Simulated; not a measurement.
# TaC: optics and the fine band structure

What do the bands imply for light and for carriers? Levels are solved on a fine mesh after the ground state. Runs: cell and atoms relaxed (PAW); reference run (PAW and LAPW).

The COD entry's cell or inner coordinates are ideal or old and differ from later refinements, so a difference from it is no clean test against experiment.

Method: DFT PBEsol, frozen-core PAW and all-electron LAPW, scalar-relativistic unless said.

## 1. Starting point

The structure is cubic, space group Fm-3m (No. 225). The conventional cell has a = 4.446 Å, b = 4.446 Å, c = 4.446 Å, α = 90.00°, β = 90.00°, γ = 90.00°. Around Ta (site symmetry m-3m) lie 6 C at 2.22 Å. C (site symmetry m-3m) is surrounded by 6 Ta at 2.22 Å.

Coordinates:

```
Ta C
1.0
     0.00000    2.22300    2.22300
     2.22300    0.00000    2.22300
     2.22300    2.22300    0.00000
Ta C
1 1
Cartesian
  0.0000 0.0000 0.0000
  2.2230 2.2230 2.2230
```

Cartesian axes are those of the input's lattice vectors. The structure goes back to a database entry.

## 2. Cell and atoms relaxed, PAW

Input file input.yaml:

```yaml
crystal:
  lattice:
    - [0.0, 2.223, 2.223]
    - [2.223, 0.0, 2.223]
    - [2.223, 2.223, 0.0]
  atoms:
    - { symbol: Ta, position: [0.0, 0.0, 0.0] }
    - { symbol: C, position: [0.5, 0.5, 0.5] }
kpoints:
  mp_grid: { grid: [12, 12, 12] }
scf:
  occupations: { method: fermi_dirac, width: 0.1 }
hamiltonian:
  xc: pbesol
  pseudopotentials: { kind: paw }
relax:
  f_tol: 0.002
  max_steps: 80
  cell: {}
output:
  forces: true
  stress: true
```

On the command line:

```sh
$ dft run input.yaml --threads 1 --pin off --max-ram 3072MiB --backend cpu --events-out ev --progress --plain --runs-dir out
```

What it wrote:

```text
Engine: dft
Pseudopotentials: kind: paw
Pseudopotential: Ta, paw, valence charge 13, recommended cutoff 420 eV (normal), Ta.paw
Pseudopotential: C, paw, valence charge 4, recommended cutoff 420 eV (normal), C.paw
Functional definition: PBEsol
  exchange = pbesol_x
  correlation = pbesol_c
Crystal: 2 atoms, lattice volume = 21.971 Å³
Basis set: ecut = 420 eV, 411 PW (Γ), exchange–correlation on 48×48×48 points (8 copies of the dense FFT grid, shifted against one another)
Bands: 13, of which v1, the nominal top of the filled ones, is band 9 counted from 1 (8 counted from 0)
Symmetry: 48 space group operations
Space group: Fm-3m (ITA 225), of the structure as read, at distance tolerance 2.8e-5 Å
k-points: 72 of 1728
Non-local potential: Ta, projectors of the file, l = 0: 3, l = 1: 2, l = 2: 2, l = 3: 1
Non-local potential: C, projectors of the file, l = 0: 2, l = 1: 2, l = 2: 1
PAW form: soft (Blöchl's): semilocal exchange-correlation on the pseudo side does not see the compensation charge
PAW frozen core: Ta, regenerated for the run's functional, and the local potential with it (the file was generated under x = pbe(κ = 0.804, μ = 0.2195149727645171), c = pbe(β = 0.06672455060314922))
PAW frozen core: C, regenerated for the run's functional, and the local potential with it (the file was generated under x = pbe(κ = 0.804, μ = 0.2195149727645171), c = pbe(β = 0.06672455060314922))
PAW one-centre angular grid: Ta, 590 points (default); XC on 64 Gauss nodes
PAW one-centre angular grid: C, 110 points (default); XC on 64 Gauss nodes
Initial density: superposition of atomic densities (neutral atoms: chi_scale 0, normalization atom), corrected by the library's trained network
Initial wavefunctions: pseudopotential atomic-orbital guess
Functional: x = pbesol(κ = 0.804, μ = 0.12345679012345678), c = pbesol(β = 0.046)
SCF iter   1: F=—  HF=-10054.558263 eV  |F-HF|=—  |Δ(HF+E_count)|=         —  Δρ=8.84e-3  dr2=2.06e-2  ethr=1.77e-3  ⟨swp⟩=5.6  Hψ=11177  notcnv=0  defer=54
automatic band count: the SCF goes on with 17 bands, as 13 were too few: the levels above may hold too much charge
preconditioner: auto → none  [metal: Δε(μ)=0.040 eV  Ē_g=14.683 eV  σ=0.100 eV  W_gap=0.10  n_scr=8 (ndim 8)  ℏωp=23.8 eV  f_vac=0.000  D(μ)=0.76/eV (n_scr^D=8)  sad-step TF]
SCF iter   2: F=—  HF=-10054.555652 eV  |F-HF|=—  |Δ(HF+E_count)|=   2.61e-3  Δρ=6.18e-3  dr2=1.06e-2  ethr=1.21e-4  ⟨swp⟩=1.0  Hψ=1800  notcnv=0  defer=56
SCF iter   3: F=—  HF=-10054.553154 eV  |F-HF|=—  |Δ(HF+E_count)|=   2.50e-3  Δρ=7.72e-4  dr2=9.67e-5  ethr=6.22e-5  ⟨swp⟩=1.6  Hψ=1196  notcnv=0  defer=56
SCF iter   4: F=—  HF=-10054.553101 eV  |F-HF|=—  |Δ(HF+E_count)|=   5.27e-5  Δρ=1.25e-4  dr2=2.96e-6  ethr=5.69e-7  ⟨swp⟩=2.1  Hψ=1324  notcnv=0  defer=56
SCF iter   5: F=—  HF=-10054.553101 eV  |F-HF|=—  |Δ(HF+E_count)|=   7.18e-7  Δρ=2.34e-5  dr2=1.37e-7  ethr=1.74e-8  ⟨swp⟩=2.2  Hψ=1445  notcnv=0  defer=56
SCF iter   6: F=-10054.553101 eV  HF=-10054.553101 eV  |F-HF|=5.11e-10  |Δ(HF+E_count)|=   3.13e-8  Δρ=2.51e-6  dr2=8.80e-10  ethr=5.88e-10  ⟨swp⟩=3.9  Hψ=2947  notcnv=0
SCF 1 converged in 6 iterations: F = -10054.553101 eV  dr2 = 8.80e-10
relax step   1: F+E_penalty+E_count = -10054.55310063 eV  Δ(F+E_penalty+E_count) = +0.000e0 eV  max|allowed force component| = 2.991e-30 eV/Å  Δτ_max = 0.0000 Å  P = -1.326 GPa  Ω = 21.971 Å³  (6 SCF iters, dr2 threshold 1.00e-7 eV, accepted)
Crystal: 2 atoms, lattice volume = 21.837 Å³
Bands: 17, of which v1, the nominal top of the filled ones, is band 9 counted from 1 (8 counted from 0)
Initial density: handed on by an earlier stage of this run
Initial wavefunctions: those handed on with the density
iter 1 solved again at ethr=2.27e-6 eV; its pass at ethr=3.10e-3 eV (dr2=3.85e-4 eV) is discarded
SCF iter   1: F=—  HF=-10054.553679 eV  |F-HF|=—  |Δ(HF+E_count)|=         —  Δρ=1.21e-3  dr2=3.81e-4  ethr=2.27e-6  ⟨swp⟩=2.9  Hψ=6565  notcnv=0
preconditioner: auto → none  [metal: Δε(μ)=0.038 eV  Ē_g=14.789 eV  σ=0.100 eV  W_gap=0.09  n_scr=8 (ndim 8)  ℏωp=23.8 eV  f_vac=0.000  D(μ)=0.74/eV (n_scr^D=8)]
SCF iter   2: F=—  HF=-10054.553605 eV  |F-HF|=—  |Δ(HF+E_count)|=   7.37e-5  Δρ=5.24e-4  dr2=7.68e-5  ethr=2.24e-6  ⟨swp⟩=1.0  Hψ=1224  notcnv=0
SCF iter   3: F=—  HF=-10054.553587 eV  |F-HF|=—  |Δ(HF+E_count)|=   1.76e-5  Δρ=6.74e-5  dr2=9.71e-7  ethr=4.52e-7  ⟨swp⟩=1.0  Hψ=1224  notcnv=0
iter 4 did not close the SCF: its close was put off for the readings that it lacked (scf_convergence_deferred on its scf_iter line)
SCF iter   4: F=-10054.553587 eV  HF=-10054.553587 eV  |F-HF|=2.08e-8  |Δ(HF+E_count)|=   3.54e-7  Δρ=1.28e-5  dr2=3.40e-8  ethr=5.71e-9  ⟨swp⟩=1.6  Hψ=1362  notcnv=0
iter 5 did not close the SCF: its close was put off for the readings that it lacked (scf_convergence_deferred on its scf_iter line)
SCF iter   5: F=-10054.553587 eV  HF=-10054.553587 eV  |F-HF|=1.64e-9  |Δ(HF+E_count)|=   7.55e-9  Δρ=2.90e-6  dr2=2.14e-9  ethr=2.00e-10  ⟨swp⟩=2.2  Hψ=1712  notcnv=0
SCF iter   6: F=-10054.553587 eV  HF=-10054.553587 eV  |F-HF|=5.64e-11  |Δ(HF+E_count)|=  3.58e-10  Δρ=5.19e-7  dr2=6.46e-11  ethr=1.26e-11  ⟨swp⟩=1.1  Hψ=2773  notcnv=0
SCF 2 converged in 6 iterations: F = -10054.553587 eV  dr2 = 6.46e-11
relax step   2: F+E_penalty+E_count = -10054.55358698 eV  Δ(F+E_penalty+E_count) = -4.863e-4 eV  max|allowed force component| = 2.473e-30 eV/Å  Δτ_max = 0.0000 Å  P = +0.781 GPa  Ω = 21.837 Å³  energy of the carried Pulay correction = +2.541e-4 eV  (6 SCF iters, dr2 threshold 2.00e-7 eV, accepted)
Crystal: 2 atoms, lattice volume = 21.887 Å³
iter 1 solved again at ethr=3.13e-7 eV; its pass at ethr=3.10e-3 eV (dr2=5.33e-5 eV) is discarded
SCF iter   1: F=—  HF=-10054.553625 eV  |F-HF|=—  |Δ(HF+E_count)|=         —  Δρ=4.51e-4  dr2=5.26e-5  ethr=3.13e-7  ⟨swp⟩=2.1  Hψ=6459  notcnv=0
preconditioner: auto → none  [metal: Δε(μ)=0.045 eV  Ē_g=14.756 eV  σ=0.100 eV  W_gap=0.11  n_scr=8 (ndim 8)  ℏωp=23.8 eV  f_vac=0.000  D(μ)=0.75/eV (n_scr^D=8)]
SCF iter   2: F=—  HF=-10054.553615 eV  |F-HF|=—  |Δ(HF+E_count)|=   1.01e-5  Δρ=1.94e-4  dr2=1.06e-5  ethr=3.09e-7  ⟨swp⟩=1.0  Hψ=1224  notcnv=0
iter 3 did not close the SCF: its close was put off for the readings that it lacked (scf_convergence_deferred on its scf_iter line)
SCF iter   3: F=-10054.553612 eV  HF=-10054.553612 eV  |F-HF|=8.76e-8  |Δ(HF+E_count)|=   2.64e-6  Δρ=2.48e-5  dr2=1.32e-7  ethr=6.25e-8  ⟨swp⟩=1.0  Hψ=1224  notcnv=0
iter 4 did not close the SCF: its close was put off for the readings that it lacked (scf_convergence_deferred on its scf_iter line)
SCF iter   4: F=-10054.553612 eV  HF=-10054.553612 eV  |F-HF|=2.81e-9  |Δ(HF+E_count)|=   4.80e-8  Δρ=4.74e-6  dr2=4.63e-9  ethr=7.76e-10  ⟨swp⟩=1.6  Hψ=1340  notcnv=0
iter 5 did not close the SCF: its close was put off for the readings that it lacked (scf_convergence_deferred on its scf_iter line)
SCF iter   5: F=-10054.553612 eV  HF=-10054.553612 eV  |F-HF|=2.40e-10  |Δ(HF+E_count)|=  9.64e-10  Δρ=1.08e-6  dr2=2.98e-10  ethr=2.72e-11  ⟨swp⟩=2.3  Hψ=1729  notcnv=0
SCF iter   6: F=-10054.553612 eV  HF=-10054.553612 eV  |F-HF|=1.27e-11  |Δ(HF+E_count)|=  5.46e-11  Δρ=1.96e-7  dr2=9.30e-12  ethr=1.75e-12  ⟨swp⟩=1.0  Hψ=2769  notcnv=0
SCF 3 converged in 6 iterations: F = -10054.553612 eV  dr2 = 9.30e-12
relax step   3: F+E_penalty+E_count = -10054.55361228 eV  Δ(F+E_penalty+E_count) = -2.531e-5 eV  max|allowed force component| = 1.512e-30 eV/Å  Δτ_max = 0.0000 Å  P = -0.005 GPa  Ω = 21.887 Å³  energy of the carried Pulay correction = +1.601e-4 eV  (6 SCF iters, dr2 threshold 2.00e-7 eV, accepted)
Initial wavefunctions: pseudopotential atomic-orbital guess (no wavefunctions were taken with the density)
iter 1 solved again at ethr=5.45e-8 eV; its pass at ethr=3.10e-3 eV (dr2=9.27e-6 eV) is discarded
SCF iter   1: F=—  HF=-10054.553432 eV  |F-HF|=—  |Δ(HF+E_count)|=         —  Δρ=1.92e-5  dr2=1.39e-8  ethr=5.45e-8  ⟨swp⟩=3.1  Hψ=9364  notcnv=0
preconditioner: auto → none  [metal: Δε(μ)=0.043 eV  Ē_g=14.758 eV  σ=0.100 eV  W_gap=0.11  n_scr=8 (ndim 8)  ℏωp=23.8 eV  f_vac=0.000  D(μ)=0.75/eV (n_scr^D=8)]
SCF iter   2: F=—  HF=-10054.553434 eV  |F-HF|=—  |Δ(HF+E_count)|=   2.18e-6  Δρ=9.26e-6  dr2=2.57e-9  ethr=8.16e-11  ⟨swp⟩=1.8  Hψ=1582  notcnv=0
SCF iter   3: F=—  HF=-10054.553434 eV  |F-HF|=—  |Δ(HF+E_count)|=   2.68e-9  Δρ=8.11e-7  dr2=2.91e-11  ethr=1.51e-11  ⟨swp⟩=2.4  Hψ=1535  notcnv=0
iter 4 did not close the SCF: its close was put off for the readings that it lacked (scf_convergence_deferred on its scf_iter line)
SCF iter   4: F=-10054.553434 eV  HF=-10054.553434 eV  |F-HF|=3.64e-12  |Δ(HF+E_count)|=  3.09e-11  Δρ=8.87e-8  dr2=3.88e-13  ethr=1.00e-12  ⟨swp⟩=1.0  Hψ=1224  notcnv=0
iter 5 did not close the SCF: its close was put off for the readings that it lacked (scf_convergence_deferred on its scf_iter line)
SCF iter   5: F=-10054.553434 eV  HF=-10054.553434 eV  |F-HF|=3.64e-12  |Δ(HF+E_count)|=  1.82e-12  Δρ=1.80e-8  dr2=2.31e-14  ethr=1.00e-12  ⟨swp⟩=1.0  Hψ=1224  notcnv=0
iter 6 did not close the SCF: its close was put off for the readings that it lacked (scf_convergence_deferred on its scf_iter line)
SCF iter   6: F=-10054.553434 eV  HF=-10054.553434 eV  |F-HF|=0.00e0  |Δ(HF+E_count)|=  1.82e-12  Δρ=9.74e-10  dr2=1.93e-16  ethr=1.00e-12  ⟨swp⟩=1.0  Hψ=1224  notcnv=0
iter 7 did not close the SCF: its close was put off for the readings that it lacked (scf_convergence_deferred on its scf_iter line)
SCF iter   7: F=-10054.553434 eV  HF=-10054.553434 eV  |F-HF|=9.09e-12  |Δ(HF+E_count)|=  7.28e-12  Δρ=2.66e-10  dr2=8.76e-18  ethr=1.00e-12  ⟨swp⟩=1.0  Hψ=1224  notcnv=0
SCF iter   8: F=-10054.553434 eV  HF=-10054.553434 eV  |F-HF|=5.46e-12  |Δ(HF+E_count)|=    0.00e0  Δρ=3.50e-11  dr2=2.65e-19  ethr=1.00e-12  ⟨swp⟩=1.3  Hψ=2770  notcnv=0
SCF 4 converged in 8 iterations: F = -10054.553434 eV  dr2 = 2.65e-19
relax step   4: F+E_penalty+E_count = -10054.55343377 eV  Δ(F+E_penalty+E_count) = +1.785e-4 eV  max|allowed force component| = 2.104e-30 eV/Å  Δτ_max = 0.0000 Å  P = -0.014 GPa  Ω = 21.887 Å³  stress off target by 1.39e-2 GPa  SCF on the basis re-selected at this cell (its energy is not comparable with the rows above)  (8 SCF iters)
basis re-selected at this cell: Δ(F+E_penalty+E_count) = +1.785e-4 eV, ΔP = -0.009 GPa vs the last step (what re-selecting the basis moved, of the pressure what is left beyond the Pulay correction that the steps carried, after the strain that the cell walked since its last selection, with what the two solves' SCF thresholds leave and, on support functions, any second-order correction that the steps lacked; it is no measure of the basis error at this ecutwfc). This SCF's stress stands 1.39e-2 GPa from its target on what of the cell is left free (relax.cell.stress_tol is 5.00e-2 GPa) and its largest allowed force component is 2.10e-30 eV/Å (relax.f_tol is 2.00e-3 eV/Å): within both
SCF converged after 8 iterations
Free energy (F): -10054.553434 eV
Harris-Foulkes:  -10054.553434 eV  (|F-HF|=5.46e-12)
Internal energy: -10054.530277 eV  (E = F + TS)
E sigma→0 (E₀):  -10054.541856 eV
Entropy (-TS):   -0.023156 eV (-11.578 meV/atom)
Fermi energy:    20.065191 eV
--- Per-component energies (eV) ---
  E_band       = -62.754053
  E_kinetic    = 457.393212
  E_local      = -548.666310  (includes V_loc(G=0)·N_el)
  E_nonlocal   = 43.861418
  E_hartree    = 186.276252
  E_xc         = -266.501682
  E_vxc        = -265.507741  (∫ρ·V_xc dr)
  E_paw        = -8368.031951  (= ΣΔE_a)
  E_vpaw       = -122.387268  (= ΣTr[D̂ρ^β])
  E_aug_tail   = 0.000132  (compensation charges beyond the density's cutoff)
  E_ewald      = -1559.096095
  E_core_change = 0.234747  (= ΣΔE_core)
  E_smearing   = -0.023156  (= −TS)
  E_closure    = -0.000000  (closes the sum)
  Σ components = -10054.553434   (vs F -10054.553434, Δ=0.00e0)
--- Forces (eV/Å), atoms counted from 1 ---
  atom   1  Ta    -0.00000000     0.00000000     0.00000000
  atom   2  C      0.00000000    -0.00000000     0.00000000
  max |Σ_I F_I| component: 3.42e-30 eV/Å
--- Stress (GPa, compression-positive) ---
       -0.013936      -0.000000      -0.000000
       -0.000000      -0.013936      -0.000000
       -0.000000      -0.000000      -0.013936
  P = ⅓ Tr σ = -0.0139 GPa (-0.139 kbar)
--- Relaxed structure (3 steps of the walk, 3 accepted, 1 SCFs on fresh bases) ---
  F+E_penalty+E_count = -10054.55343377 eV   max|allowed force component| = 2.104e-30 eV/Å   (the final SCF, on the basis selected at the relaxed cell)
  cell:  # Å, volume = 21.8866 Å³
    - [-9.840934833454696e-34, 2.2201511010678705, 2.2201511010678705]
    - [2.2201511010678705, -3.378918338806397e-33, 2.2201511010678705]
    - [2.2201511010678705, 2.2201511010678705, -2.853408338421531e-33]
  atoms:
    - { symbol: Ta, position: [1.579311648428964e-36, -1.466503673540844e-36, -1.4665036735419534e-36] }
    - { symbol: C, position: [0.5, 0.5, 0.5] }
```

Wall time 4.4 s (1 thread of Intel Xeon Platinum 8488C (Sapphire Rapids), shared host); peak memory 0.34 GiB.

The steps of the relaxation:

| step | energy from step 1 (eV/cell) | largest force component (eV/Å) | pressure (GPa) | volume (Å³) |
| --- | --- | --- | --- | --- |
| 1 | 0.0000 | 0.0000 | -1.33 | 21.97 |
| 2 | -0.0005 | 0.0000 | 0.78 | 21.84 |
| 3 | -0.0005 | 0.0000 | 0.00 | 21.89 |
| 4 | -0.0003 | 0.0000 | -0.01 | 21.89 |

Step 1 is the start. Step 4 repeats the geometry before on a plane-wave basis chosen anew for that cell, so the energy can jump there without any move; the table keeps such jumps.

| input's cell | before | after | change |
| --- | --- | --- | --- |
| a (Å) | 3.144 | 3.140 | -0.1 % |
| b (Å) | 3.144 | 3.140 | -0.1 % |
| c (Å) | 3.144 | 3.140 | -0.1 % |
| volume (Å³/atom) | 10.99 | 10.94 | -0.4 % |

(Continued in part 2 of 2.)
